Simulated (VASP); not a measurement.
**CaHBr under changes of volume**

One of the cells (17.720 Å³/atom); the others are scaled copies at fixed shape and fractional positions:

```
Br Ca H
1.0
     3.78847    0.00000    0.00000
     0.00000    3.78847    0.00000
     0.00000    0.00000    7.40767
Br Ca H
2 2 2
Cartesian
  1.8942 0.0000 2.4946
  0.0000 1.8942 4.9131
  1.8942 0.0000 6.1475
  0.0000 1.8942 1.2602
  1.8942 1.8942 0.0000
  0.0000 0.0000 0.0000
```

- Program: VASP 6.6.1
- Functional: LDA
- Potentials or basis: VASP PAW LDA potentials, release 64 (Br, Ca_sv, H)
- Cutoff: 520 eV
- k mesh: 6 × 6 × 4
- Occupations: gaussian, width 0.02 eV
- Spin: no spin polarisation

```csv
volume (Å³/atom),energy over the lowest point (meV/atom),pressure (GPa),gap on the mesh (eV),largest force (eV/Å)
17.011,?,?,?,?
17.365,1.12,1.0,3.35,0.049
17.720,0.00,-0.1,3.40,0.004
18.074,1.08,-1.0,3.44,0.040
18.429,4.13,-1.9,3.49,0.080
```

Problem. What does the run at 17.011 Å³/atom give?

Solution. Energy over the lowest point 4.68 meV/atom; pressure 2.1 GPa; gap on the mesh 3.30 eV; largest force 0.098 eV/Å.

Worked out: A Birch-Murnaghan fit of order 2 (a polynomial in V^(-2/3)) to the other rows has its minimum at 17.72 Å³/atom with B0 = V·E''(V) = 49 GPa at fixed shape and positions, which overstates the stiffness. It gives 4.64 meV/atom at 17.011 Å³/atom, against the run's 4.68, and -dE/dV = 2.2 GPa, against 2.1. A straight line through the other rows of the gap, of slope 2.32 eV per unit of ln V (its deformation potential), extrapolates to 3.30 eV, against the run's 3.30.

Energies are extrapolated to zero smearing.

A mesh can miss the band edges. Spin-orbit coupling on Br is left out.

Cost: 5 timed runs behind this (LDA equation of state; inputs of 6 atoms) needed 21 to 28 s of wall time each (median 24 s), on 2 MPI ranks of Intel Xeon Platinum 8488C (Sapphire Rapids). Launch command: `mpirun -np 2 vasp_std > vasp.out`. The hosts were shared with other jobs, which can slow a run.
